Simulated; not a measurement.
Runs of the program on CaF2. Symmetry: P4/mmm, No. 123, tetragonal system. The conventional cell has a = 3.750 Å, b = 3.750 Å, c = 3.023 Å, α = 90.00°, β = 90.00°, γ = 90.00°. Around Ca (site symmetry 4/mmm) lie 8 F at 2.41 Å. F (site symmetry mmm) is surrounded by 4 Ca at 2.41 Å and 4 F at 2.65 Å. The cell comes from a database or a generator and needn't be the stable form of this composition.

```csv
task,level,cutoff (eV),basis error allowed,gap on the mesh (eV),pressure (GPa),V0 of scaled cells (Å³/atom),B0 (GPa)
band structure,LDA,231,0.002 eV/atom,4.96,(a),-,-
band structure,PBEsol,232,0.002 eV/atom,5.10,-3.9,-,-
single point,PBEsol,252,0.001 eV/atom,5.11,-3.9,-,-
equation of state,PBEsol,-,0.002 eV/atom,-,-,13.45,84
equation of state,PBEsol,-,0.001 eV/atom,-,-,13.45,84
```

Alike in all rows: potentials or basis all-electron LAPW, scalar-relativistic; no spin polarisation; cell as given; k mesh 7 × 7 × 9; smearing fermi-dirac 0.05 eV.

Task: Estimate the missing entries.

Result: (a) -8.1.

Caveats: the cell was scaled at fixed shape and fractional positions, which overstates the stiffness of a crystal with free parameters, most of all of layers and chains (some runs); an odd mesh through Γ misses points on the zone boundary, where band edges often lie (some runs).

Not every run made on this cell is shown here.

Wall times with 3 atoms in the input: PBEsol single point, 5.5 s; LDA band structure, 6.3 s; PBEsol band structure, 6.5 s; PBEsol equation of state (2 runs), 36 to 39 s each. They ran on 2 threads of Arm Neoverse V1 or Arm Neoverse V2. This isn't a like-for-like benchmark. The hosts were shared, so the times are rough. The program was a development build.
